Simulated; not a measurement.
# Nb (Fm-3m): relaxation of cell and atoms with PBEsol

Aim: the relaxation of cell and atoms of Nb with PBEsol.

Everything below comes from runs of the program. Logs are shortened: lines on timing, memory, paths and dates and some standing lists are left out, and cuts for length are marked.

## 1. Starting point

The structure is cubic, space group Fm-3m (No. 225). The conventional cell has a = 4.230 Å, b = 4.230 Å, c = 4.230 Å, α = 90.00°, β = 90.00°, γ = 90.00°. Nb (site symmetry m-3m) is surrounded by 12 Nb at 2.99 Å.

This isn't the form of Nb at room conditions, which is bcc.

## 2. Relaxation of cell and atoms, PBEsol, target pressure 30 GPa, at which the enthalpy is minimised

The input, input.yaml:

```yaml
crystal:
  lattice:
    - [0.0, 2.115, 2.115]
    - [2.115, 0.0, 2.115]
    - [2.115, 2.115, 0.0]
  atoms:
    - { symbol: Nb, position: [0.0, 0.0, 0.0] }
hamiltonian:
  xc: pbesol
  pseudopotentials: { kind: paw }
kpoints:
  mp_grid: { grid: [11, 11, 11] }
scf:
  occupations: { method: fermi_dirac, width: 0.05 }
output:
  forces: true
  stress: true
  eigenvalues: true
relax:
  f_tol: 0.01
  max_steps: 40
  cell: { stress_tol: 0.05, p_target: 30.0 }
```

Potentials or basis: built-in PAW.

On the command line:

```bash
$ dft run input.yaml --threads 2 --pin off --max-ram 5632MiB --backend cpu --events-out ev --progress --plain --runs-dir out
```

The program printed:

```text
Warning: RAYON_NUM_THREADS=2 ignored (pool sized by the plan → 2); use --threads N
Engine: dft, x86_64-unknown-linux-gnu
Pseudopotentials: kind: paw
Pseudopotential: Nb, paw, valence charge 13, recommended cutoff 420 eV (normal), Nb.paw
Functional definition: PBEsol
  exchange = pbesol_x
  correlation = pbesol_c
Crystal: 1 atoms, lattice volume = 18.922 Å³
Basis set: ecut = 420 eV, 339 PW (Γ), exchange–correlation on 40×40×40 points (8 copies of the dense FFT grid, shifted against one another)
Bands: 11, of which v1, the nominal top of the filled ones, is band 7 counted from 1 (6 counted from 0)
Symmetry: 48 space group operations
Space group: Fm-3m (ITA 225), of the structure as read, at distance tolerance 2.7e-5 Å
k-points: 56 of 1331
Non-local potential: Nb, projectors of the file, l = 0: 3, l = 1: 2, l = 2: 2, l = 3: 1
PAW form: soft (Blöchl's): semilocal exchange-correlation on the pseudo side does not see the compensation charge
PAW frozen core: Nb, regenerated for the run's functional, and the local potential with it (the file was generated under x = pbe(κ = 0.804, μ = 0.2195149727645171), c = pbe(β = 0.06672455060314922))
PAW one-centre angular grid: Nb, 590 points (default); XC on 64 Gauss nodes
Initial density: superposition of atomic densities (neutral atoms: chi_scale 0, normalization atom), corrected by the library's trained network
Initial wavefunctions: pseudopotential atomic-orbital guess
Functional: x = pbesol(κ = 0.804, μ = 0.12345679012345678), c = pbesol(β = 0.046)
SCF iter   1: F=—  HF=-4495.094796 eV  |F-HF|=—  |Δ(HF+E_count)|=         —  Δρ=3.91e-3  dr2=1.21e-3  ethr=1.77e-3  ⟨swp⟩=5.1  Hψ=3623  notcnv=0
preconditioner: auto → none  [metal: Δε(μ)=0.041 eV  Ē_g=7.077 eV  σ=0.050 eV  W_gap=0.20  n_scr=0 (ndim 8)  ℏωp=19.1 eV  f_vac=0.000  D(μ)=1.40/eV (n_scr^D=14)]
SCF iter   2: F=—  HF=-4495.094581 eV  |F-HF|=—  |Δ(HF+E_count)|=   2.15e-4  Δρ=1.85e-3  dr2=1.57e-4  ethr=9.34e-6  ⟨swp⟩=2.5  Hψ=1354  notcnv=0
SCF iter   3: F=—  HF=-4495.094611 eV  |F-HF|=—  |Δ(HF+E_count)|=   3.00e-5  Δρ=5.38e-4  dr2=1.42e-5  ethr=1.21e-6  ⟨swp⟩=1.0  Hψ=611  notcnv=0
SCF iter   4: F=—  HF=-4495.094613 eV  |F-HF|=—  |Δ(HF+E_count)|=   1.59e-6  Δρ=3.83e-5  dr2=1.03e-7  ethr=1.09e-7  ⟨swp⟩=1.7  Hψ=834  notcnv=0
iter 5 did not close the SCF: its close was put off for the readings that it lacked (scf_convergence_deferred on its scf_iter line)
SCF iter   5: F=-4495.094613 eV  HF=-4495.094613 eV  |F-HF|=6.95e-10  |Δ(HF+E_count)|=   6.27e-9  Δρ=5.38e-6  dr2=1.64e-9  ethr=7.95e-10  ⟨swp⟩=2.3  Hψ=963  notcnv=0
SCF iter   6: F=-4495.094613 eV  HF=-4495.094613 eV  |F-HF|=1.27e-11  |Δ(HF+E_count)|=  5.77e-10  Δρ=8.17e-7  dr2=3.65e-11  ethr=1.26e-11  ⟨swp⟩=1.6  Hψ=1805  notcnv=0
SCF 1 converged in 6 iterations: F = -4495.094613 eV  dr2 = 3.65e-11
relax step   1: F+E_penalty+E_count = -4495.09461256 eV  Δ(F+E_penalty+E_count) = +0.000e0 eV  max|allowed force component| = 0.000e0 eV/Å  Δτ_max = 0.0000 Å  P = -7.377 GPa  Ω = 18.922 Å³  (6 SCF iters, dr2 threshold 1.00e-7 eV, accepted)
Crystal: 1 atoms, lattice volume = 16.287 Å³
Basis set: ecut = 420 eV, 331 PW (Γ), exchange–correlation on 40×40×40 points (8 copies of the dense FFT grid, shifted against one another)
Initial density: handed on by an earlier stage of this run
Initial wavefunctions: those handed on with the density
iter 1 solved again at ethr=1.90e-5 eV; its pass at ethr=3.10e-3 eV (dr2=2.47e-3 eV) is discarded
SCF iter   1: F=—  HF=-4494.999297 eV  |F-HF|=—  |Δ(HF+E_count)|=         —  Δρ=5.96e-3  dr2=2.38e-3  ethr=1.90e-5  ⟨swp⟩=1.7  Hψ=4814  notcnv=0
preconditioner: auto → none  [metal: Δε(μ)=0.028 eV  Ē_g=8.180 eV  σ=0.050 eV  W_gap=0.14  n_scr=0 (ndim 8)  ℏωp=20.6 eV  f_vac=0.000  D(μ)=1.43/eV (n_scr^D=14)]
SCF iter   2: F=—  HF=-4494.999982 eV  |F-HF|=—  |Δ(HF+E_count)|=   6.84e-4  Δρ=2.64e-3  dr2=4.29e-4  ethr=1.83e-5  ⟨swp⟩=1.1  Hψ=639  notcnv=0
SCF iter   3: F=—  HF=-4495.000284 eV  |F-HF|=—  |Δ(HF+E_count)|=   3.02e-4  Δρ=4.12e-4  dr2=1.56e-5  ethr=3.30e-6  ⟨swp⟩=1.0  Hψ=616  notcnv=0
SCF iter   4: F=—  HF=-4495.000286 eV  |F-HF|=—  |Δ(HF+E_count)|=   1.71e-6  Δρ=6.54e-5  dr2=1.45e-7  ethr=1.20e-7  ⟨swp⟩=2.1  Hψ=919  notcnv=0
SCF iter   5: F=-4495.000286 eV  HF=-4495.000286 eV  |F-HF|=3.11e-10  |Δ(HF+E_count)|=   4.07e-8  Δρ=2.89e-6  dr2=6.07e-10  ethr=7.69e-10  ⟨swp⟩=5.0  Hψ=2754  notcnv=0
SCF 2 converged in 5 iterations: F = -4495.000286 eV  dr2 = 6.07e-10
relax step   2: F+E_penalty+E_count = -4495.00028579 eV  Δ(F+E_penalty+E_count) = +9.433e-2 eV  max|allowed force component| = 0.000e0 eV/Å  Δτ_max = 0.0000 Å  P = +22.158 GPa  Ω = 16.287 Å³  energy of the carried Pulay correction = +3.575e-4 eV  (5 SCF iters, dr2 threshold 1.00e-7 eV, accepted)
Crystal: 1 atoms, lattice volume = 15.707 Å³
iter 1 solved again at ethr=1.16e-6 eV; its pass at ethr=3.10e-3 eV (dr2=1.51e-4 eV) is discarded
SCF iter   1: F=—  HF=-4494.903011 eV  |F-HF|=—  |Δ(HF+E_count)|=         —  Δρ=1.46e-3  dr2=1.67e-4  ethr=1.16e-6  ⟨swp⟩=1.3  Hψ=4594  notcnv=0
preconditioner: auto → none  [insulator: Δε(μ)=0.114 eV  Ē_g=8.469 eV  σ=0.050 eV  W_gap=0.51  n_scr=0 (ndim 8)  ℏωp=21.0 eV  f_vac=0.000  D(μ)=1.22/eV (n_scr^D=14)  ε∞_Penn≈7.1]
SCF iter   2: F=—  HF=-4494.903051 eV  |F-HF|=—  |Δ(HF+E_count)|=   3.92e-5  Δρ=5.72e-4  dr2=1.97e-5  ethr=1.16e-6  ⟨swp⟩=2.2  Hψ=930  notcnv=0
SCF iter   3: F=—  HF=-4494.903072 eV  |F-HF|=—  |Δ(HF+E_count)|=   2.14e-5  Δρ=1.18e-4  dr2=8.79e-7  ethr=1.52e-7  ⟨swp⟩=1.0  Hψ=616  notcnv=0
SCF iter   4: F=-4494.903073 eV  HF=-4494.903073 eV  |F-HF|=5.77e-10  |Δ(HF+E_count)|=   8.41e-7  Δρ=1.20e-5  dr2=5.82e-9  ethr=7.69e-10  ⟨swp⟩=5.0  Hψ=2926  notcnv=0
SCF 3 converged in 4 iterations: F = -4494.903073 eV  dr2 = 5.82e-9
relax step   3: F+E_penalty+E_count = -4494.90307285 eV  Δ(F+E_penalty+E_count) = +9.721e-2 eV  max|allowed force component| = 0.000e0 eV/Å  Δτ_max = 0.0000 Å  P = +31.892 GPa  Ω = 15.707 Å³  energy of the carried Pulay correction = +4.435e-4 eV  (4 SCF iters, dr2 threshold 1.00e-7 eV, accepted)
Crystal: 1 atoms, lattice volume = 15.817 Å³
iter 1 solved again at ethr=4.78e-8 eV; its pass at ethr=3.10e-3 eV (dr2=6.21e-6 eV) is discarded
SCF iter   1: F=—  HF=-4494.924161 eV  |F-HF|=—  |Δ(HF+E_count)|=         —  Δρ=2.79e-4  dr2=6.42e-6  ethr=4.78e-8  ⟨swp⟩=2.0  Hψ=4316  notcnv=0
preconditioner: auto → none  [metal: Δε(μ)=0.094 eV  Ē_g=8.416 eV  σ=0.050 eV  W_gap=0.44  n_scr=0 (ndim 8)  ℏωp=20.9 eV  f_vac=0.000  D(μ)=1.26/eV (n_scr^D=14)]
SCF iter   2: F=—  HF=-4494.924163 eV  |F-HF|=—  |Δ(HF+E_count)|=   1.65e-6  Δρ=1.08e-4  dr2=7.46e-7  ethr=4.78e-8  ⟨swp⟩=2.2  Hψ=933  notcnv=0
SCF iter   3: F=-4494.924164 eV  HF=-4494.924164 eV  |F-HF|=2.85e-8  |Δ(HF+E_count)|=   8.00e-7  Δρ=2.21e-5  dr2=3.09e-8  ethr=7.69e-10  ⟨swp⟩=4.9  Hψ=2428  notcnv=0
SCF 4 converged in 3 iterations: F = -4494.924164 eV  dr2 = 3.09e-8
relax step   4: F+E_penalty+E_count = -4494.92416367 eV  Δ(F+E_penalty+E_count) = -2.109e-2 eV  max|allowed force component| = 0.000e0 eV/Å  Δτ_max = 0.0000 Å  P = +29.925 GPa  Ω = 15.817 Å³  energy of the carried Pulay correction = +4.270e-4 eV  (3 SCF iters, dr2 threshold 1.00e-7 eV, accepted)
Crystal: 1 atoms, lattice volume = 15.813 Å³
iter 1 solved again at ethr=6.63e-11 eV; its pass at ethr=3.10e-3 eV (dr2=8.62e-9 eV) is discarded
SCF iter   1: F=—  HF=-4494.923382 eV  |F-HF|=—  |Δ(HF+E_count)|=         —  Δρ=1.23e-5  dr2=7.58e-9  ethr=6.63e-11  ⟨swp⟩=2.0  Hψ=4300  notcnv=0
preconditioner: auto → none  [metal: Δε(μ)=0.095 eV  Ē_g=8.417 eV  σ=0.050 eV  W_gap=0.44  n_scr=0 (ndim 8)  ℏωp=20.9 eV  f_vac=0.000  D(μ)=1.26/eV (n_scr^D=14)]
SCF iter   2: F=-4494.923382 eV  HF=-4494.923382 eV  |F-HF|=3.20e-9  |Δ(HF+E_count)|=   3.99e-7  Δρ=6.05e-6  dr2=1.62e-9  ethr=5.83e-11  ⟨swp⟩=3.0  Hψ=1581  notcnv=0
SCF 5 converged in 2 iterations: F = -4494.923382 eV  dr2 = 1.62e-9
relax step   5: F+E_penalty+E_count = -4494.92338239 eV  Δ(F+E_penalty+E_count) = +7.813e-4 eV  max|allowed force component| = 0.000e0 eV/Å  Δτ_max = 0.0000 Å  P = +29.999 GPa  Ω = 15.813 Å³  energy of the carried Pulay correction = +4.276e-4 eV  (2 SCF iters, dr2 threshold 1.39e-8 eV, accepted)
Initial wavefunctions: pseudopotential atomic-orbital guess (no wavefunctions were taken with the density)
iter 1 solved again at ethr=1.08e-8 eV; its pass at ethr=3.10e-3 eV (dr2=1.41e-6 eV) is discarded
SCF iter   1: F=—  HF=-4494.923000 eV  |F-HF|=—  |Δ(HF+E_count)|=         —  Δρ=2.31e-4  dr2=9.33e-7  ethr=1.08e-8  ⟨swp⟩=3.1  Hψ=5471  notcnv=0
preconditioner: auto → none  [metal: Δε(μ)=0.095 eV  Ē_g=8.418 eV  σ=0.050 eV  W_gap=0.44  n_scr=0 (ndim 8)  ℏωp=20.9 eV  f_vac=0.000  D(μ)=1.26/eV (n_scr^D=14)]
SCF iter   2: F=—  HF=-4494.923001 eV  |F-HF|=—  |Δ(HF+E_count)|=   9.33e-7  Δρ=1.13e-4  dr2=2.02e-7  ethr=7.18e-9  ⟨swp⟩=1.0  Hψ=616  notcnv=0
SCF iter   3: F=—  HF=-4494.923001 eV  |F-HF|=—  |Δ(HF+E_count)|=   2.31e-7  Δρ=8.10e-6  dr2=3.25e-9  ethr=1.55e-9  ⟨swp⟩=2.0  Hψ=977  notcnv=0
SCF iter   4: F=—  HF=-4494.923001 eV  |F-HF|=—  |Δ(HF+E_count)|=  9.06e-10  Δρ=1.96e-6  dr2=1.56e-10  ethr=2.50e-11  ⟨swp⟩=2.1  Hψ=919  notcnv=0
SCF iter   5: F=-4494.923001 eV  HF=-4494.923001 eV  |F-HF|=0.00e0  |Δ(HF+E_count)|=  5.28e-11  Δρ=3.23e-7  dr2=4.58e-12  ethr=1.00e-12  ⟨swp⟩=5.0  Hψ=2120  notcnv=0
SCF 6 converged in 5 iterations: F = -4494.923001 eV  dr2 = 4.58e-12
relax step   6: F+E_penalty+E_count = -4494.92300130 eV  Δ(F+E_penalty+E_count) = +3.811e-4 eV  max|allowed force component| = 0.000e0 eV/Å  Δτ_max = 0.0000 Å  P = +29.989 GPa  Ω = 15.813 Å³  stress off target by 1.05e-2 GPa  SCF on the basis re-selected at this cell (its energy is not comparable with the rows above)  (5 SCF iters)
basis re-selected at this cell: Δ(F+E_penalty+E_count) = +3.811e-4 eV, ΔP = -0.010 GPa vs the last step (what re-selecting the basis moved, of the pressure what is left beyond the Pulay correction that the steps carried, after the strain that the cell walked since its last selection, with what the two solves' SCF thresholds leave and, on support functions, any second-order correction that the steps lacked; it is no measure of the basis error at this ecutwfc). This SCF's stress stands 1.05e-2 GPa from its target on what of the cell is left free (relax.cell.stress_tol is 5.00e-2 GPa) and its largest allowed force component is 0.00e0 eV/Å (relax.f_tol is 1.00e-2 eV/Å): within both
SCF converged after 5 iterations
Free energy (F): -4494.923001 eV
Harris-Foulkes:  -4494.923001 eV  (|F-HF|=0.00e0)
Internal energy: -4494.912524 eV  (E = F + TS)
E sigma→0 (E₀):  -4494.917763 eV
Entropy (-TS):   -0.010477 eV (-10.477 meV/atom)
Fermi energy:    20.915156 eV
--- Per-component energies (eV) ---
  E_band       = -30.815661
  E_kinetic    = 401.386467
  E_local      = -618.265998  (includes V_loc(G=0)·N_el)
  E_nonlocal   = 122.599444
  E_hartree    = 194.290800
  E_xc         = -176.580289
  E_vxc        = -215.285697  (∫ρ·V_xc dr)
  E_paw        = -3018.363106  (= ΣΔE_a)
  E_vpaw       = -109.831512  (= ΣTr[D̂ρ^β])
  E_aug_tail   = 0.000006  (compensation charges beyond the density's cutoff)
  E_ewald      = -1400.168557
  E_core_change = 0.188709  (= ΣΔE_core)
  E_smearing   = -0.010477  (= −TS)
  E_closure    = 0.000000  (closes the sum)
  Σ components = -4494.923001   (vs F -4494.923001, Δ=0.00e0)
--- Forces (eV/Å), atoms counted from 1 ---
  atom   1  Nb    -0.00000000    -0.00000000     0.00000000
  max |Σ_I F_I| component: 2.47e-32 eV/Å
--- Stress (GPa, compression-positive) ---
       29.989500       0.000000      -0.000000
       -0.000000      29.989500       0.000000
       -0.000000       0.000000      29.989500
  P = ⅓ Tr σ = 29.9895 GPa (299.895 kbar)
--- Band table (eV; the first three rows and the last of 56) ---
  k-point 0: bands = ["-33.6382", "-8.6337", "-8.6337", "-8.6337", "14.3817", "20.8488", "20.8488", "20.8488", "24.1365", "24.1365", "32.7796"]
  k-point 1: bands = ["-33.6083", "-8.8109", "-8.6546", "-8.6546", "14.7527", "20.5616", "21.0179", "21.0179", "23.9702", "23.9702", "33.5285"]
  k-point 2: bands = ["-33.5273", "-9.2709", "-8.7102", "-8.7102", "15.6725", "20.0767", "21.3135", "21.3135", "23.8185", "23.8185", "34.4722"]
  k-point 55: bands = ["-33.1238", "-10.0286", "-9.9212", "-9.3472", "17.5814", "19.1008", "20.1143", "23.1611", "27.1071", "32.1262", "32.9690"]
--- Relaxed structure (5 steps of the walk, 5 accepted, 1 SCFs on fresh bases) ---
  F+E_penalty+E_count = -4494.92300130 eV   max|allowed force component| = 0.000e0 eV/Å   (the final SCF, on the basis selected at the relaxed cell)
  cell:  # Å, volume = 15.8126 Å³
    - [-1.1763137264537832e-34, 1.9921611556633994, 1.9921611556633994]
    - [1.9921611556633994, 1.8629947230744786e-34, 1.9921611556633994]
    - [1.9921611556633994, 1.9921611556633994, -1.332559209384218e-33]
  atoms:
    - { symbol: Nb, position: [0.0, 0.0, 0.0] }
```

Run time: 1.6 s. Hardware: 2 threads of Intel Xeon 6975P-C (Granite Rapids), shared host; peak memory 0.3 GiB.

What came out:

| Property | Result |
| --- | --- |
| Free energy | -4494.9230 eV |
| Relaxed volume | 15.81 Å³/atom |
| Relaxed cell | a = 2.817 Å, b = 2.817 Å, c = 2.817 Å, α = 60.00°, β = 60.00°, γ = 60.00° |
| Space group after relaxing (to 0.05 Å) | Fm-3m (No. 225) |
| Energy change on relaxing (the enthalpy is what falls) | +171.6 meV/atom |
| Ionic steps | 6 |
| Pressure after relaxing | 30.0 GPa |
| Band gap on the k mesh | none (metal or under the smearing width) |

The path:
| step | energy change (eV) | largest force (eV/Å) | volume (Å³) |
| --- | --- | --- | --- |
| 1 | 0.0000 | 0.0000 | 18.92 |
| 2 | 0.0943 | 0.0000 | 16.29 |
| 3 | 0.1915 | 0.0000 | 15.71 |
| 4 | 0.1704 | 0.0000 | 15.82 |
| 5 | 0.1712 | 0.0000 | 15.81 |
| 6 | 0.1716 | 0.0000 | 15.81 |

Final structure:
```
CELL_PARAMETERS angstrom
0.00000 1.99216 1.99216
1.99216 0.00000 1.99216
1.99216 1.99216 0.00000
ATOMIC_POSITIONS crystal
Nb 0.00000 0.00000 0.00000
```

Caveat: the volume moved by over 15 %; the plane-wave basis is chosen anew once the cell has moved, so the energies of steps on either side of that aren't comparable; the PAW data sets come from PBE, with cores solved anew for the run's functional, which leaves a small shift of forces and pressure.
